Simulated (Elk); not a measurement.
Compton profiles of Zr (P6_3/mmc)

```xyz
2
Lattice="3.2320 0.0000 0.0000 -1.6160 2.7990 0.0000 0.0000 0.0000 5.1470" Properties=species:S:1:pos:R:3 pbc="T T T"
Zr    0.0000    1.8660    1.2868
Zr    1.6160    0.9330    3.8603
```

The conventional cell has a = 3.232 Å, b = 3.232 Å, c = 5.147 Å, α = 90.00°, β = 90.00°, γ = 120.00°. Zr (atom 1) has 12 Zr at 3.18 to 3.23 Å as nearest neighbours.

Level of theory, where no other is named: LDA, all-electron APW+lo in Elk 11.2.3 with local patches, scalar-relativistic. k mesh 10×10×6, Fermi-Dirac smearing of 0.027 eV, RKmax 7.5. Cell and positions are as listed in the database, not relaxed.

The momentum density of the 24 electrons in bands (cores left out) is summed up to 8 bohr⁻¹ and integrated over planes: J(p) = ∬ ρ(p) d²p⊥, in electrons a cell per bohr⁻¹, impulse approximation, no correlation correction.

Task: What are the directional profiles (Cartesian directions)?

Result: 

```json
{"p (bohr⁻¹)": "0.00", "J[x]": "10.579", "J[y]": "10.785", "J[z]": "11.536"}
{"p (bohr⁻¹)": "0.25", "J[x]": "10.209", "J[y]": "10.209", "J[z]": "10.382"}
{"p (bohr⁻¹)": "0.50", "J[x]": "8.954", "J[y]": "8.762", "J[z]": "8.395"}
{"p (bohr⁻¹)": "0.75", "J[x]": "7.190", "J[y]": "7.001", "J[z]": "6.788"}
{"p (bohr⁻¹)": "1.00", "J[x]": "4.662", "J[y]": "5.132", "J[z]": "5.266"}
{"p (bohr⁻¹)": "1.25", "J[x]": "3.398", "J[y]": "3.182", "J[z]": "3.172"}
{"p (bohr⁻¹)": "1.50", "J[x]": "2.089", "J[y]": "2.045", "J[z]": "2.006"}
{"p (bohr⁻¹)": "1.75", "J[x]": "1.307", "J[y]": "1.315", "J[z]": "1.318"}
{"p (bohr⁻¹)": "2.00", "J[x]": "0.813", "J[y]": "0.859", "J[z]": "0.835"}
{"p (bohr⁻¹)": "2.25", "J[x]": "0.577", "J[y]": "0.560", "J[z]": "0.564"}
{"p (bohr⁻¹)": "2.50", "J[x]": "0.377", "J[y]": "0.372", "J[z]": "0.371"}
{"p (bohr⁻¹)": "2.75", "J[x]": "0.290", "J[y]": "0.289", "J[z]": "0.286"}
{"p (bohr⁻¹)": "3.00", "J[x]": "0.239", "J[y]": "0.242", "J[z]": "0.243"}
{"p (bohr⁻¹)": "3.25", "J[x]": "0.216", "J[y]": "0.216", "J[z]": "0.214"}
{"p (bohr⁻¹)": "3.50", "J[x]": "0.196", "J[y]": "0.196", "J[z]": "0.196"}
{"p (bohr⁻¹)": "3.75", "J[x]": "0.178", "J[y]": "0.177", "J[z]": "0.178"}
{"p (bohr⁻¹)": "4.00", "J[x]": "0.158", "J[y]": "0.160", "J[z]": "0.159"}
```

Task: How many electrons have |p| along the first direction under 4 bohr⁻¹?

Result: Twice the area under J[x] is 23.03 (the cutoff trims the planes, and the coarse grid in p adds an error of a per cent or so) of 24; the rest lies at higher momentum, in the tails that orthogonality to the cores and any tightly bound shells give, or beyond the cutoff.

Known limits: this read-out of Elk was held against a second program or published values on a few crystals only; momentum cutoff trims the tails of tight shells; anisotropy of a metal carries mesh noise.

The Elk run behind this (2 atoms in its input, one SCF iteration) took 2.5 min (wall time) on one thread of Intel Xeon Platinum 8259CL (Skylake/Cascade Lake). The command was `OMP_NUM_THREADS=1 elk`. The host was shared with other jobs.
